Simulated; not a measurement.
# YOF, single run

The command:

```bash
dft run input.yaml --threads 1 --pin off --max-ram 2560MiB --backend cpu --events-out ev --progress --plain --runs-dir out
```

The input file (plane waves):

```yaml
crystal:
  lattice:
    - [3.828185, 0.0, 0.0]
    - [-1.914092, 3.315307, 0.0]
    - [-1.914092, 1.105102, 6.348385]
  atoms:
    - { symbol: "Y", position: [0.2412, 0.7588, 0.7236] }
    - { symbol: "Y", position: [0.7588, 0.2412, 0.2764] }
    - { symbol: F, position: [0.372, 0.628, 0.116] }
    - { symbol: F, position: [0.628, 0.372, 0.884] }
    - { symbol: O, position: [0.117, 0.883, 0.351] }
    - { symbol: O, position: [0.883, 0.117, 0.649] }
  symmetry: { tolerance: 0.0003 }
kpoints:
  mp_grid: { grid: [1, 1, 1], shift: [0, 0, 0] }
magnetization:
  spin_polarized: false
scf:
  occupations: { method: fermi_dirac }
  max_iter: 100
hamiltonian:
  pseudopotentials: { kind: paw }
  xc: pbe
basis:
  ecutwfc: 420
output:
  forces: true
  stress: true
  eigenvalues: true
```

Origin of the cell: a database entry, scaled a little.

The smearing width isn't typed, so it takes its default of 0.1 eV.

Output (shortened):

```
SCF iter   1: F=—  HF=-10463.869822 eV  Δρ=1.88e-2  dr2=1.88e-1
SCF iter   2: F=—  HF=-10463.843628 eV  Δρ=8.94e-3  dr2=4.80e-2
SCF iter   3: F=—  HF=-10463.841518 eV  Δρ=4.43e-3  dr2=1.44e-2
SCF iter   4: F=—  HF=-10463.842386 eV  Δρ=9.63e-4  dr2=7.40e-4
SCF iter   5: F=—  HF=-10463.843333 eV  Δρ=1.98e-4  dr2=2.40e-5
SCF iter   6: F=—  HF=-10463.843330 eV  Δρ=1.77e-4  dr2=1.53e-5  defer=1
SCF iter   7: F=—  HF=-10463.843330 eV  Δρ=2.37e-5  dr2=3.73e-7  defer=1
SCF iter   8: F=-10463.843331 eV  HF=-10463.843331 eV  Δρ=5.69e-6  dr2=2.39e-8
SCF 1 converged in 8 iterations: F = -10463.843331 eV  dr2 = 2.39e-8
SCF converged after 8 iterations
Free energy (F): -10463.843331 eV
Harris-Foulkes:  -10463.843331 eV  (|F-HF|=4.66e-8)
Internal energy: -10463.843331 eV  (E = F + TS)
E sigma→0 (E₀):  -10463.843331 eV
Fermi energy:    10.637240 eV
[… 17 lines left out …]
  atom   2  Y      0.000000    -0.000000     0.208903
  atom   3  F      0.000000    -0.000000     0.215082
  atom   4  F     -0.000000     0.000000    -0.215082
  atom   5  O     -0.000000     0.000000    -0.331451
  atom   6  O      0.000000    -0.000000     0.331451
  max |Σ_I F_I| component: 0.0 eV/Å
--- Stress (GPa, compression-positive) ---
      -15.486824      -0.000000       0.000000
       -0.000000     -15.486824      -0.000000
        0.000000      -0.000000      -6.315038
  P = ⅓ Tr σ = -12.4296 GPa (-124.296 kbar)
```

**Question.** Why shouldn't this run be trusted?

**Answer.** It holds one k-point for a small cell: `kpoints.mp_grid.grid` typed as [1, 1, 1]. The run converged. Its numbers aren't properties of the system.

Timing: the run behind this (6 atoms in its input) needed 0.46 s of wall time on one thread of Intel Xeon 6975P-C (Granite Rapids). The host was shared, and the program was a development build.
